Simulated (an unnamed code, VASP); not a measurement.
Fe2Ge: VASP beside the unnamed code

INCAR

```
SYSTEM = Fe2Ge
  ALGO = Normal
  EDIFF = 1E-7
  ENCUT = 520
  GGA = PE
  ISIF = 2
  ISMEAR = 0
  ISPIN = 2
  LASPH = .TRUE.
  LCHARG = .TRUE.
  LELF = .TRUE.
  LMAXMIX = 4
  LORBIT = 11
  LREAL = .FALSE.
  LVHAR = .TRUE.
  LWAVE = .FALSE.
  MAGMOM = 4 4 0
  NBANDS = 26
  NELM = 150
  PREC = Accurate
  SIGMA = 0.1
```

Contents of KPOINTS:

```
k-points
0
G
  6 6 6
  0 0 0
```

File POSCAR:

```
Fe2Ge
1.0
    4.1636340796      0.0000000000      0.0000000000
   -2.0818170398      3.6058128850      0.0000000000
    0.0000000000      0.0000000000      2.6264660000
Fe Ge
2 1
Direct
    0.6666666700      0.3333333300      0.5000000000
    0.3333333300      0.6666666700      0.5000000000
    0.0000000000      0.0000000000      0.0000000000
```

Input for the unnamed code:

```yaml
crystal:
  lattice:
    - [4.1636340796, 0.0, 0.0]
    - [-2.0818170398, 3.605812885, 0.0]
    - [0.0, 0.0, 2.626466]
  atoms:
    - { symbol: Fe, position: [0.66666667, 0.33333333, 0.5], spin: 4.0 }
    - { symbol: Fe, position: [0.33333333, 0.66666667, 0.5], spin: 4.0 }
    - { symbol: Ge, position: [0.0, 0.0, 0.0] }
basis:
  ecutwfc: 420
kpoints:
  mp_grid: { grid: [6, 6, 6] }
hamiltonian:
  xc: pbe
scf:
  occupations: { method: gaussian, width: 0.1 }
  lower_state_search: "off"
output:
  forces: true
  stress: true
  eigenvalues: true
  populations: true
magnetization:
  spin_polarized: true
```

The cell comes from a database or a generator and needn't be the stable form of this composition.

Alike in both runs: task single point; functional PBE; k mesh 6 × 6 × 6; occupations gaussian, width 0.1 eV; collinear spin.

```csv
,VASP,unnamed code
version,VASP 6.6.1,unnamed code
potentials or method,"VASP PAW PBE potentials, release 64 (Fe, Ge_d)","scalar-relativistic, plane waves, PAW"
plane-wave cutoff (eV),520,420
valence electrons in the cell,30,46
```

```csv
,VASP,unnamed code,unnamed code less VASP
gap on the k mesh at the Fermi level (eV),none,none,-
pressure (GPa),-0.9,-0.9,+0.08
largest component of the traceless stress (GPa),0.23,0.29,+0.056
net moment per atom (μB),1.66,1.66,+0.001
size of the moment on the site where the two differ most (μB),2.46,2.44,-0.023
```

Site moments also hang on the region over which each program counts them. A gap of «none» marks a metal or a gap that the smearing closes. With one functional, cell and mesh, what is left measures potentials, basis and numerics. The two sets of potentials don't hold the same shells in valence.

Caveats: the k mesh is coarse (spacing up to 0.40 Å⁻¹), so the values aren't converged.

Run times:

|  | VASP | unnamed code |
| --- | --- | --- |
| wall time | not given | 17 s |
| run on | 1 core | 1 thread |
| processor | Intel Xeon Platinum 8488C (Sapphire Rapids) | not recorded |
| launch command | `mpirun -np 1 vasp_std > vasp.out` | `dft run input.yaml --threads 1 --pin off --max-ram 1331MiB --backend cpu --events-out ev --progress --plain --runs-dir out` |

Each time is that of a single run on a shared host, so it is rough. A time includes anything else that the run computed. The unnamed code was a development build.
